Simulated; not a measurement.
# InSb: frozen-core PAW against all-electron methods

```xyz
2
Lattice="2.9486 0.0000 0.0000 0.0000 5.6750 0.0000 0.0000 0.0000 3.0047" Properties=species:S:1:pos:R:3 pbc="T T T"
In    0.0000    0.0000    0.0000
Sb    0.0000    2.8375    2.2535
```

Atom numbers follow the list: In1, Sb2.

The geometry is COD entry 1540804, unchecked; take it as a test cell. Its inner coordinates are ideal values, not refined ones. The listed cell was then made from it by scaling, straining or moving an atom.

Spin–orbit coupling is left out, though it moves levels of the heavy atoms by tenths of an eV or more.

Methods: DFT, PBE, PAW with the program's default frozen-core files, scalar-relativistic; DFT, PBE, all-electron PAW with datasets made for the crystal, scalar-relativistic; DFT, PBE, all-electron LAPW, scalar-relativistic.

For PAW: a Γ-centred 12×7×12 k mesh, Fermi–Dirac smearing of 0.05 eV, cutoff 420 eV, no spin polarisation. The crystal-made all-electron datasets (AE datasets) take a cutoff of 240 eV at this cell. LAPW targets a basis error of 1 meV/atom. The runs share mesh, smearing and spin set-up. Plane-wave (PAW) pressures include the program's estimate of the Pulay term.

Stress and pressure are positive in compression.

The change that made this cell: z strained by -2 % at fixed volume.

| quantity | PAW | AE datasets | LAPW |
| --- | --- | --- | --- |
| pressure (GPa) | 9.68 | 9.69 | 9.69 |
| stress xx (GPa) | 8.51 | 8.52 | 8.52 |
| stress yy (GPa) | 12.31 | 12.33 | 12.33 |
| stress zz (GPa) | 8.22 | 8.23 | 8.23 |
| force on In1, z (eV/Å) | 0.141 | 0.142 | 0.141 |
| force on Sb2, z (eV/Å) | -0.141 | -0.142 | -0.141 |

PAW's pressure differs from the LAPW value by about 0.01 GPa or less. Datasets made for the crystal and LAPW share parts of one code, so their agreement isn't an independent check.

Time and hardware: 3 timed runs behind this (inputs of 2 atoms) took 13 to 72 s of wall time each, on one thread (processor not recorded). The program was a development build.
